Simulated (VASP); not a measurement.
# TaS2 (P1) in VASP: convergence with ENCUT

Aim: find how far ENCUT must go before the results for TaS2 settle, at r2SCAN. This setting moves, with any that are tied to it; all else stays.

All numbers are computed with VASP 6.6.1; they aren't measurements. Logs are shortened: lines on timing, memory, paths and dates and some standing lists are left out, and cuts for length are marked.

### Step 1. The cell of the first run

The typed cell holds 3 atoms: a = 6.615 Å, b = 6.615 Å, c = 6.615 Å, α = 29.22°, β = 29.22°, γ = 29.22°.

The cell comes from a database or a generator and needn't be the stable form of this composition.

The cell isn't the ideal one: atoms moved at random, drawn with an rms of 0.02 Å.

### Step 2. With ENCUT 200 eV

INCAR reads:

```
SYSTEM = TaS2
PREC = Accurate
ENCUT = 200
EDIFF = 1E-6
ISMEAR = 0
SIGMA = 0.02
LREAL = .False.
LASPH = .True.
NELM = 100
ALGO = Normal
ISIF = 2
LWAVE = .False.
LCHARG = .False.
METAGGA = R2SCAN
LMIXTAU = .True.
```

KPOINTS reads:

```
regular mesh
0
Gamma
  7 7 7
  0 0 0
```

POSCAR reads:

```
TaS2
1.0
    1.6688130158      0.9634896439      6.3284135830
   -1.6688130158      0.9634896439      6.3284135830
    0.0000000000     -1.9269792878      6.3284135830
Ta S
1 2
Direct
    0.1645530000      0.1695850000      0.1638000000
    0.4126920000      0.4223830000      0.4195100000
    0.5864560000      0.5779410000      0.5809510000
```

Potentials or basis: VASP PAW PBE potentials, release 64 (Ta, S).

Run with:

```bash
cat potpaw_PBE.64/Ta/POTCAR potpaw_PBE.64/S/POTCAR > POTCAR
mpirun -np 1 vasp_std > vasp.out
```

Wall time 4.4 min (1 thread of Intel Xeon Platinum 8259CL at 2.50GHz (Skylake/Cascade Lake), shared host); peak memory 0.2 GiB.

What came out:

```
Free energy            : -68.1007 eV
Largest force          : 0.297 eV/Å
Band gap on the k mesh : none (metal or under the smearing width)
```

### Step 3. With ENCUT 250 eV

Changes to INCAR since step 2:

```diff
@@ -2,3 +2,3 @@
 PREC = Accurate
-ENCUT = 200
+ENCUT = 250
 EDIFF = 1E-6
```

KPOINTS is that of step 2.

POSCAR is that of step 2.

Potentials or basis: VASP PAW PBE potentials, release 64 (Ta, S).

Run with:

```bash
cat potpaw_PBE.64/Ta/POTCAR potpaw_PBE.64/S/POTCAR > POTCAR
mpirun -np 1 vasp_std > vasp.out
```

Wall time 9.4 min (1 thread of Intel Xeon Platinum 8259CL at 2.50GHz (Skylake/Cascade Lake), shared host); peak memory 0.24 GiB.

What came out:

```yaml
Free_energy: -68.1565 eV
Largest_force: 0.307 eV/Å
Band_gap_on_the_k_mesh: none (metal or under the smearing width)
```

### Step 4. With ENCUT 300 eV

Changes to INCAR since step 3:

```diff
@@ -2,3 +2,3 @@
 PREC = Accurate
-ENCUT = 250
+ENCUT = 300
 EDIFF = 1E-6
```

KPOINTS is that of step 3.

POSCAR is that of step 3.

Run with:

```bash
cat potpaw_PBE.64/Ta/POTCAR potpaw_PBE.64/S/POTCAR > POTCAR
mpirun -np 1 vasp_std > vasp.out
```

Run time: 13 min. Hardware: 1 thread of Intel Xeon Platinum 8259CL at 2.50GHz (Skylake/Cascade Lake), shared host; peak memory 0.29 GiB.

Results:

- Free energy: -68.1677 eV
- Pressure: -1.2 GPa
- Largest force: 0.306 eV/Å
- Band gap on the k mesh: none (metal or under the smearing width)

### Step 5. With ENCUT 350 eV

Changes to INCAR since step 4:

```diff
@@ -2,3 +2,3 @@
 PREC = Accurate
-ENCUT = 300
+ENCUT = 350
 EDIFF = 1E-6
```

KPOINTS is that of step 4.

POSCAR is that of step 4.

Run with:

```bash
cat potpaw_PBE.64/Ta/POTCAR potpaw_PBE.64/S/POTCAR > POTCAR
mpirun -np 1 vasp_std > vasp.out
```

It took 15 min on 1 thread of Intel Xeon Platinum 8259CL at 2.50GHz (Skylake/Cascade Lake), shared host; peak memory 0.31 GiB.

What came out:

```
Free energy            : -68.1737 eV
Pressure               : -1.0 GPa
Largest force          : 0.307 eV/Å
Band gap on the k mesh : none (metal or under the smearing width)
```

### Step 6. With ENCUT 400 eV

Changes to INCAR since step 5:

```diff
@@ -2,3 +2,3 @@
 PREC = Accurate
-ENCUT = 350
+ENCUT = 400
 EDIFF = 1E-6
```

KPOINTS is that of step 5.

POSCAR is that of step 5.

Potentials or basis: VASP PAW PBE potentials, release 64 (Ta, S).

Run with:

```bash
cat potpaw_PBE.64/Ta/POTCAR potpaw_PBE.64/S/POTCAR > POTCAR
mpirun -np 1 vasp_std > vasp.out
```

Wall time 24 min (1 thread of Intel Xeon Platinum 8259CL at 2.50GHz (Skylake/Cascade Lake), shared host); peak memory 0.4 GiB.

Results:

```
Free energy            : -68.1760 eV
Pressure               : -0.9 GPa
Largest force          : 0.307 eV/Å
Band gap on the k mesh : none (metal or under the smearing width)
```

### Step 7. With ENCUT 450 eV

Changes to INCAR since step 6:

```diff
@@ -2,3 +2,3 @@
 PREC = Accurate
-ENCUT = 400
+ENCUT = 450
 EDIFF = 1E-6
```

KPOINTS is that of step 6.

POSCAR is that of step 6.

Run with:

```bash
cat potpaw_PBE.64/Ta/POTCAR potpaw_PBE.64/S/POTCAR > POTCAR
mpirun -np 1 vasp_std > vasp.out
```

Wall time 26 min (1 thread of Intel Xeon Platinum 8259CL at 2.50GHz (Skylake/Cascade Lake), shared host); peak memory 0.41 GiB.

Results:

```yaml
Free_energy: -68.1764 eV
Pressure: -0.9 GPa
Largest_force: 0.307 eV/Å
Band_gap_on_the_k_mesh: none (metal or under the smearing width)
```

### Step 8. With ENCUT 500 eV

Changes to INCAR since step 7:

```diff
@@ -2,3 +2,3 @@
 PREC = Accurate
-ENCUT = 450
+ENCUT = 500
 EDIFF = 1E-6
```

KPOINTS is that of step 7.

POSCAR is that of step 7.

Potentials or basis: VASP PAW PBE potentials, release 64 (Ta, S).

Run with:

```bash
cat potpaw_PBE.64/Ta/POTCAR potpaw_PBE.64/S/POTCAR > POTCAR
mpirun -np 1 vasp_std > vasp.out
```

OUTCAR:

```text
SYSTEM = TaS2
   PREC = Accurate
   ENCUT = 500
   EDIFF = 1E-6
   ISMEAR = 0
   LREAL = .False.
   LASPH = .True.
   NELM = 100
   ISIF = 2
   METAGGA = R2SCAN

 Found    172 irreducible k-points:

 Following reciprocal coordinates:
            Coordinates               Weight
  0.000000  0.000000  0.000000      1.000000
  0.142857  0.000000 -0.000000      2.000000
  0.000000  0.142857 -0.000000      2.000000
 -0.000000 -0.000000  0.142857      2.000000
  0.285714 -0.000000 -0.000000      2.000000
 -0.000000  0.285714 -0.000000      2.000000
   k-points           NKPTS =    172   k-points in BZ     NKDIM =    172   number of bands    NBANDS=     12
   number of dos      NEDOS =    301   number of ions     NIONS =      3
   total plane-waves  NPLWV = 110592
   dimension x,y,z NGX =    48 NGY =   48 NGZ =   48
   dimension x,y,z NGXF=    96 NGYF=   96 NGZF=   96
   ions per type =               1   2
   NGX,Y,Z   is equivalent  to a cutoff of  12.06, 12.06, 12.06 a.u.
   NGXF,Y,Z  is equivalent  to a cutoff of  24.13, 24.13, 24.13 a.u.
 SYSTEM =  TaS2
   PREC   = accura    normal or accurate (medium, high low for compatibility)
   ISTART =      0    job   : 0-new  1-cont  2-samecut
   ICHARG =      2    charge: 1-file 2-atom 10-const
   ISPIN  =      1    spin polarized calculation?
   LNONCOLLINEAR =      F non collinear calculations
   LSORBIT =      F    spin-orbit coupling
   LASPH  =      T    aspherical Exc in radial PAW
   ENCUT  =  500.0 eV  36.75 Ry    6.06 a.u.  12.06 12.06 12.06*2*pi/ulx,y,z
   NELM   =    100;   NELMIN=  2; NELMDL= -5     # of ELM steps
   EDIFF  = 0.1E-05   stopping-criterion for ELM
   LREAL  =      F    real-space projection
   EDIFFG = 0.1E-04   stopping-criterion for IOM
   NSW    =      0    number of steps for IOM
   IBRION =     -1    ionic relax: 0-MD 1-quasi-New 2-CG
   NFREE  =      0    steps in history (QN), initial steepest desc. (CG)
   ISIF   =      2    stress and relaxation
   ISYM   =      2    0-nonsym 1-usesym 2-fastsym
   POTIM  = 0.5000    time-step for ionic-motion
   TEBEG  =    0.0;   TEEND  =   0.0 temperature during run
   PSTRESS=    0.0 pullay stress
   NELECT =      17.0000    total number of electrons
   NUPDOWN=      -1.0000    fix difference up-down
   EMIN   =  10.00;   EMAX   =-10.00  energy-range for DOS
   EFERMI =   0.00;   METHOD = LEGACY
   ISMEAR =     0;   SIGMA  =   0.02  broadening in eV -4-tet -1-fermi 0-gaus
   EFERMI_NEDOS =   21; number of points for ismear=-14 and -15
   IALGO  =     38    algorithm
   IMIX   =      4    mixing-type and parameters
     AMIX     =   0.40;   BMIX     =  1.00
     AMIX_MAG =   1.60;   BMIX_MAG =  1.00
  volume/ion in A,a.u.               =      20.35       137.33
  Fermi-wavevector in a.u.,A,eV,Ry     =   1.069032  2.020178 15.549149  1.142830
  Thomas-Fermi vector in A             =   2.204699
   LORBIT       =      0    0 simple, 1 ext, 2 COOP (PROOUT), +10 PAW based schemes
   METAGGA = R2SCAN    functional components
   LHFCALC =     F    Hartree Fock is set to
   AEXX    =    0.0000 exact exchange contribution
   IVDW    =     0    specifies the selected vdW correction
   LEPSILON=     F    determine dielectric tensor
   LRPA    =     F    only Hartree local field effects (RPA)
 non-spin polarized calculation
 Gauss-broadening in eV      SIGMA  =   0.02
  energy-cutoff  :      500.00
  volume of cell :       61.05
 maximum number of plane-waves:      1567
   NGX = 25   NGY = 25   NGZ = 25

 number of electron      16.9999998 magnetization

 Free energy of the ion-electron system (eV)
  ---------------------------------------------------
  ext. energy  EPLUGINS =         0.00000000
  ---------------------------------------------------
  free energy    TOTEN  =       -68.17667448 eV

  energy without entropy =      -68.17636023  energy(sigma->0) =      -68.17651736

 E-fermi :   4.1939     XC(G=0): -10.6456

 val. band max:        4.1937436727   @ k =  -0.0000  -0.1429   0.4286
 cond. band min:       4.2046953990   @ k =  -0.4286   0.1429   0.0000
 fundamental gap:      0.0109517263
 Fermi energy:         4.1938505991

 k-point     1 :       0.0000    0.0000    0.0000
  band No.  band energies     occupation
      1     -10.7129      2.00000
      2      -8.8978      2.00000
      3      -2.1286      2.00000
      4       1.4484      2.00000
      5       1.4704      2.00000
      6       2.5312      2.00000
      7       2.6233      2.00000
      8       3.4800      2.00000
      9       4.9658      0.00000
     10       7.3656      0.00000
     11       7.4772      0.00000
     12       7.6738      0.00000

 k-point     2 :       0.1429    0.0000   -0.0000
  band No.  band energies     occupation
      1     -10.4324      2.00000
      2      -8.8257      2.00000
      3      -1.7722      2.00000
      4       0.7032      2.00000
      5       1.6949      2.00000
      6       1.7646      2.00000
      7       2.1791      2.00000
      8       3.4763      2.00000
      9       4.7953      0.00000
     10       7.1830      0.00000
     11       7.5137      0.00000
     12       7.6226      0.00000

 k-point     3 :       0.0000    0.1429   -0.0000
  band No.  band energies     occupation
      1     -10.4338      2.00000
      2      -8.8236      2.00000
      3      -1.7756      2.00000
      4       0.6903      2.00000
      5       1.7110      2.00000
      6       1.8136      2.00000
      7       2.1223      2.00000
      8       3.4820      2.00000
      9       4.8044      0.00000
     10       7.1709      0.00000
     11       7.4967      0.00000
     12       7.6093      0.00000

 k-point     4 :      -0.0000   -0.0000    0.1429
  band No.  band energies     occupation
      1     -10.4320      2.00000
      2      -8.8262      2.00000
      3      -1.7727      2.00000
      4       0.7029      2.00000
      5       1.6934      2.00000
      6       1.7642      2.00000
      7       2.1844      2.00000
      8       3.4822      2.00000
      9       4.7899      0.00000
     10       7.1641      0.00000
     11       7.5077      0.00000
     12       7.6685      0.00000

 k-point     5 :       0.2857   -0.0000   -0.0000
  band No.  band energies     occupation
      1      -9.7303      2.00000
      2      -8.6482      2.00000
      3      -1.1909      2.00000
      4      -0.3648      2.00000
      5       0.5549      2.00000
      6       1.4245      2.00000
      7       2.2728      2.00000
      8       2.9909      2.00000
      9       4.0048      2.00000
     10       7.3066      0.00000
     11       7.4611      0.00000
     12       8.4007      0.00000

 k-point     6 :      -0.0000    0.2857   -0.0000
  band No.  band energies     occupation
      1      -9.7360      2.00000
      2      -8.6401      2.00000
      3      -1.2030      2.00000
      4      -0.3749      2.00000
      5       0.5733      2.00000
      6       1.3988      2.00000
      7       2.2697      2.00000
      8       3.0324      2.00000
      9       4.0122      2.00000
     10       7.2831      0.00000
     11       7.4534      0.00000
     12       8.3846      0.00000

 [... further k-points ...]

------------------------ aborting loop because EDIFF is reached ----------------------------------------

  FORCE on cell =-STRESS in cart. coord.  units (eV):
  Direction    XX          YY          ZZ          XY          YZ          ZX
  --------------------------------------------------------------------------------------
  -------------------------------------------------------------------------------------
  Total       -0.4625794     -0.3579574     -0.2363277      0.0424319     -0.0665573     -0.2674911
  in kB      -12.1393673     -9.3937960     -6.2018946      1.1135305     -1.7466495     -7.0197088
  external PRESSURE =      -9.2450193 kB  Pullay stress =       0.0000000 kB

 VOLUME and BASIS-vectors are now :
 -----------------------------------------------------------------------------
  energy-cutoff  :      500.00
  volume of cell :       61.05
      direct lattice vectors                 reciprocal lattice vectors
     1.668813016  0.963489644  6.328413583     0.299614154  0.172982312  0.052672495
    -1.668813016  0.963489644  6.328413583    -0.299614154  0.172982312  0.052672495
     0.000000000 -1.926979288  6.328413583     0.000000000 -0.345964625  0.052672495

 POSITION                                       TOTAL-FORCE (eV/Angst)
 -----------------------------------------------------------------------------------
     -0.00840      0.00630      3.15116         0.120146     -0.110026      0.260506
     -0.01617     -0.00380      7.93953         0.030390      0.076142     -0.031351
      0.01421      0.00240     11.04528        -0.150536      0.033884     -0.229155
 -----------------------------------------------------------------------------------
    total drift:                               -0.000002      0.000003     -0.000171

  FREE ENERGIE OF THE ION-ELECTRON SYSTEM (eV)
  ---------------------------------------------------
  free  energy   TOTEN  =       -68.1766744844 eV

  energy  without entropy=      -68.1763602260  energy(sigma->0) =      -68.17651736
```

stdout:

```text
POSCAR found type information on POSCAR TaS
 POSCAR found :  2 types and       3 ions
 scaLAPACK will be used
 -----------------------------------------------------------------------------
|                                                                             |
|                                                                             |
|     You enforced a specific xc type in the INCAR file but a different       |
|     I HOPE YOU KNOW WHAT YOU ARE DOING!                                     |
|                                                                             |
 -----------------------------------------------------------------------------

 LDA part: xc-table for (None), standard interpolation
 POSCAR, INCAR and KPOINTS ok, starting setup
 FFT: planning ... GRIDC
 FFT: planning ... GRID_SOFT
 FFT: planning ... GRID
 WAVECAR not read
 entering main loop
```

It took 24 min on 1 thread of Intel Xeon Platinum 8259CL at 2.50GHz (Skylake/Cascade Lake), shared host; peak memory 0.43 GiB.

Results:

```yaml
Free_energy: -68.1767 eV
Pressure: -0.9 GPa
Largest_force: 0.307 eV/Å
Band_gap_on_the_k_mesh: none (metal or under the smearing width)
```

### Step 9. With ENCUT 600 eV

Changes to INCAR since step 8:

```diff
@@ -2,3 +2,3 @@
 PREC = Accurate
-ENCUT = 500
+ENCUT = 600
 EDIFF = 1E-6
```

KPOINTS is that of step 8.

POSCAR is that of step 8.

Potentials or basis: VASP PAW PBE potentials, release 64 (Ta, S).

Run with:

```bash
cat potpaw_PBE.64/Ta/POTCAR potpaw_PBE.64/S/POTCAR > POTCAR
mpirun -np 1 vasp_std > vasp.out
```

Run time: 60 min. Hardware: 1 thread of Intel Xeon Platinum 8259CL at 2.50GHz (Skylake/Cascade Lake), shared host.

The run was cut off at its time limit.

### Step 10. Summary

```tsv
ENCUT	energy less the tightest run, at zero smearing (meV/atom)	largest force (eV/Å)	SCF cycles	CPU time (s)	peak memory (GiB)
200 eV	25.33	0.297	17	260	0.2
250 eV	6.73	0.307	18	560	0.24
300 eV	2.98	0.306	18	790	0.29
350 eV	0.99	0.307	19	920	0.31
400 eV	0.21	0.307	18	1400	0.4
450 eV	0.08	0.307	18	1500	0.41
500 eV	0.00	0.307	18	1500	0.43
600 eV	timed out after 3600 s	-	-	-	-
```

Against the tightest run, the energy stays within 1 meV/atom from 350 eV on; the largest force stays within 0.005 eV/Å from 250 eV on. The tightest run that finished is the yardstick and may itself not be fully converged.

Caveats: the PAW data sets were made with another functional, which shifts forces and pressure a little.
